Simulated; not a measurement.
The system is ZrO2.

```xyz
12
Lattice="5.1487 0.0000 0.0000 0.0000 5.2023 0.0000 -0.8478 0.0000 5.2552" Properties=species:S:1:pos:R:3 pbc="T T T"
Zr    0.8210    2.3946    3.7259
Zr    3.0560    4.9958    4.1568
Zr    3.4799    2.8077    1.5293
Zr    1.2449    0.2065    1.0983
O    -0.3601    0.8766    4.4474
O     4.2372    3.4777    3.4353
O     4.6611    4.3257    0.8077
O     0.0637    1.7246    1.8199
O     1.4816    3.8710    5.1459
O     2.3954    1.2699    2.7369
O     2.8193    1.3313    0.1093
O     1.9055    3.9324    2.5183
```

| Quantity | Value |
| --- | --- |
| Program | unnamed code |
| Task | relaxation of cell and atoms |
| Functional | PBE |
| Potentials or basis | built-in PAW |
| Cutoff | 420 eV (not typed: the program's choice for these potentials) |
| k mesh | 5 × 5 × 5 |
| Occupations | fermi-dirac, width 0.05 eV |
| Spin | no spin polarisation |

At the start: volume 11.73 Å³/atom.

**Question.** Where does the relaxation end?

**Answer.** It ends after 9 steps and the volume is 12.02 Å³/atom (+2.5 %); space group P2_1/c (No. 14, to 0.05 Å).

Step by step:
| step | energy change (eV) | largest force (eV/Å) | volume (Å³) |
| --- | --- | --- | --- |
| 1 | 0.0000 | 0.1391 | 140.76 |
| 2 | -0.0343 | 0.1023 | 144.44 |
| 3 | -0.0406 | 0.0766 | 143.90 |
| 4 | -0.0413 | 0.1390 | 144.13 |
| 5 | -0.0440 | 0.0351 | 143.97 |
| 6 | -0.0439 | 0.0059 | 144.07 |
| 7 | -0.0597 | 0.0069 | 144.07 |
| 8 | -0.0592 | 0.0021 | 144.23 |
| 9 | -0.0599 | 0.0021 | 144.23 |

Final structure:
```
Zr O
1.0
     5.18953    0.00000   -0.02434
     0.00000    5.24214    0.00000
    -0.87933    0.00000    5.30573
Zr O
4 8
Cartesian
  0.8068 2.3915 3.7604
  3.0637 5.0126 4.1738
  3.5034 2.8506 1.5209
  1.2465 0.2295 1.1076
  -0.4100 0.9101 4.5084
  4.2805 3.5312 3.4259
  4.7202 4.3320 0.7730
  0.0297 1.7110 1.8555
  1.4824 3.8962 5.1649
  2.3881 1.2752 2.7694
  2.8278 1.3459 0.1165
  1.9221 3.9670 2.5120
```

Caveat: the plane-wave basis is chosen anew once the cell has moved, so the energies of steps on either side of that aren't comparable; the pressure holds a Pulay correction of +0.7 GPa for the finite cutoff.

The PBE cell relaxation behind this (12 atoms in its input) needed 43 s (wall time) on 4 threads of Arm Neoverse V2, with a peak memory of 0.68 GiB. Launch command: `dft run input.yaml --threads 4 --pin off --max-ram 11264MiB --backend cpu --events-out ev --progress --plain --runs-dir out`. The host was shared, and the program was a development build.
